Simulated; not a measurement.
Input and command of a calculation (plane waves; scalar-relativistic PAW potentials unless the input names others):

```yaml
crystal:
  lattice:
    - [0.0, 4.1149132643, 4.1149132643]
    - [4.1149132643, 0.0, 4.1149132643]
    - [4.1149132643, 4.1149132643, 0.0]
  atoms:
    - { symbol: K, position: [0.25, 0.25, 0.25] }
    - { symbol: K, position: [0.75, 0.75, 0.75] }
    - { symbol: Te, position: [0.0, 0.0, 0.0] }
basis:
  ecutwfc: 420
  precision: f64
kpoints:
  mp_grid: { grid: [6, 6, 6] }
hamiltonian:
  xc: pbe
scf:
  occupations: { method: gaussian, width: 0.02 }
  eigensolver: { kind: davidson }
output:
  forces: true
  eigenvalues: true
  stress: true
```

```bash
dft run input.yaml --threads 1 --pin off --max-ram 2560MiB --backend cpu --events-out ev --progress --plain --runs-dir out
```

Abridged log:
```
Basis set: ecut = 420 eV, 2733 PW (Γ), exchange–correlation on 80×80×80 points (8 copies of the dense FFT grid, shifted against one another)
Bands: 21, of which v1, the nominal top of the filled ones, is band 17 counted from 1 (16 counted from 0)
Symmetry: 48 space group operations
k-points: 16 of 216
SCF iter   1: F=—  HF=-10058.632263 eV  |F-HF|=—  |Δ(HF+E_count)|=         —  Δρ=2.98e-4  dr2=1.33e-4  ethr=1.77e-3  ⟨swp⟩=16.2  Hψ=1686  notcnv=1
SCF iter   2: F=—  HF=-10058.634260 eV  |F-HF|=—  |Δ(HF+E_count)|=   2.00e-3  Δρ=1.44e-4  dr2=3.49e-5  ethr=3.91e-7  ⟨swp⟩=7.9  Hψ=1605  notcnv=0  defer=25
SCF iter   3: F=—  HF=-10058.634486 eV  |F-HF|=—  |Δ(HF+E_count)|=   2.26e-4  Δρ=5.65e-5  dr2=7.39e-6  ethr=1.03e-7  ⟨swp⟩=4.2  Hψ=838  notcnv=0  defer=4
automatic band count: iteration 3 solves 20 bands in place of 21: the levels show a gap, and the empty bands left out lie too high to hold charge; the band table lists the bands solved (type scf.n_extra_bands for more)
SCF iter   4: F=—  HF=-10058.634506 eV  |F-HF|=—  |Δ(HF+E_count)|=   2.02e-5  Δρ=2.36e-5  dr2=4.98e-7  ethr=1.53e-9  ⟨swp⟩=2.9  Hψ=1345  notcnv=0
SCF iter   5: F=—  HF=-10058.634506 eV  |F-HF|=—  |Δ(HF+E_count)|=   2.55e-7  Δρ=1.17e-5  dr2=1.10e-7  ethr=1.46e-9  ⟨swp⟩=3.4  Hψ=712  notcnv=0
SCF iter   6: F=-10058.634507 eV  HF=-10058.634507 eV  |F-HF|=9.54e-9  |Δ(HF+E_count)|=   2.88e-7  Δρ=9.10e-7  dr2=1.50e-9  ethr=3.24e-10  ⟨swp⟩=3.9  Hψ=789  notcnv=0
SCF 1 converged in 6 iterations: F = -10058.634507 eV  dr2 = 1.50e-9
  Residual-converged pass: ⟨swp⟩=3.7  Hψ=710  notcnv=0  max |occ|·‖R‖ = 6.3e-6 eV (tolerance 6.7e-6 eV) dr2=1.29e-9  dr2_onsite=2.05e-10  max |Δocc| = 0.0e0
SCF converged after 6 iterations
Free energy (F): -10058.634507 eV
Harris-Foulkes:  -10058.634507 eV  (|F-HF|=9.54e-9)
Internal energy: -10058.634507 eV  (E = F + TS)
E sigma→0 (E₀):  -10058.634507 eV
Fermi energy:    3.482549 eV
--- Forces (eV/Å), atoms counted from 1 ---
  atom   1  K      0.00000000     0.00000000     0.00000000
  atom   2  K      0.00000000     0.00000000     0.00000000
  atom   3  Te     0.00000000     0.00000000     0.00000000
--- Stress (GPa, compression-positive) ---
        0.010201       0.000000       0.000000
        0.000000       0.010201       0.000000
        0.000000       0.000000       0.010201
  P = ⅓ Tr σ = 0.0102 GPa (0.102 kbar)
```

Apart from outputs and empty bands, the input differs from a reference run on usual settings in scf.eigensolver.kind: not typed → "davidson"; basis.precision: not typed → "f64". The reference, at the same geometry, gave pressure 0.01 GPa, largest force 0.000 eV/Å, gap on the mesh 2.14 eV. This run converged in 6 SCF iterations with an energy at zero smearing within 0.01 meV/atom of the reference's, pressure 0.01 GPa, largest force 0.000 eV/Å, gap on the mesh 2.14 eV.

Time: 5.1 s on 1 thread of Intel(R) Xeon(R) Platinum 8259CL CPU @ 2.50GHz (Skylake/Cascade Lake) (shared host), peak memory 0.51 GiB.